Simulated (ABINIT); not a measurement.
Set up this calculation in ABINIT 10.8.3 (patched build), as the native input.

```
Task                : band structure
Functional          : LDA
Potentials or basis : JTH PAW LDA v2.0
Cutoff              : 463 eV
k mesh              : 8 × 8 × 8
Occupations         : fermi-dirac, width 0.05 eV
Spin                : no spin polarisation
Fine-grid cutoff    : 925.187 eV
```

CaSi2:

```
Ca Si
1.0
     1.91913    1.10801    5.27851
    -1.91913    1.10801    5.27851
     0.00000   -2.21602    5.27851
Ca Si
1 2
Direct
  0.00000 0.00000 0.00000
  0.19684 0.19684 0.19684
  0.80316 0.80316 0.80316
```

The cell is a database's computed one.

The input as run:

run.abi

```
# Datasets: ground state, then fixed potential
ndtset 2

# Pseudopotentials
pp_dirpath "./"
pseudos "Ca.LDA_PW-JTH.xml, Si.LDA_PW-JTH.xml"

# Structure
acell 10.8183235743 10.8183235743 10.8183235743
rprim
     0.3352304505     0.1935453908     0.9220416079
    -0.3352304505     0.1935453908     0.9220416079
     0.0000000000    -0.3870907816     0.9220416079
ntypat 2
znucl 20 14
natom 3
typat 1 2 2
xred
     0.0000000000     0.0000000000     0.0000000000
     0.1968395500     0.1968395500     0.1968395500
     0.8031604500     0.8031604500     0.8031604500

# Plane-wave basis
ecut 17.0
pawecutdg 34.0

# Exchange and correlation
ixc 7

# Bands and occupations
occopt 3
tsmear 0.00183747

# SCF cycle
nstep 100

# Output
iomode 3
prtwf 0
prteig 0
prtebands 0
prtden1 1
prtvha1 1
prtvclmb1 1
prtpot1 1

# Dataset 1
kptopt1 1
ngkpt1 8 8 8
nshiftk1 1
shiftk1 0.0 0.0 0.0
nband1 13
tolvrs1 1.0e-9

# Dataset 2: bands along G-L-B1
iscf2 -2
getden2 1
nband2 17
nbdbuf2 2
tolwfr2 1.0e-12
kptopt2 -2
ndivsm2 5
prteig2 1
kptbounds2
     0.0000000000     0.0000000000     0.0000000000
     0.5000000000     0.0000000000     0.0000000000
     0.5000000000     0.1960413618    -0.1960413618
```

Potentials or basis: JTH PAW LDA v2.0.

Command:

```console
$ abinit run.abi > log 2>&1
```

It gave:

```json
{"Largest force": "0.047 eV/Å", "Band gap on the k mesh": "none (metal or under the smearing width)", "Valence electrons inside the program's atomic spheres": "Ca 7.43; Si 1.53"}
```

Wall time 100 s on 1 thread of Arm Neoverse V2, on a shared host, peak memory 0.16 GiB.
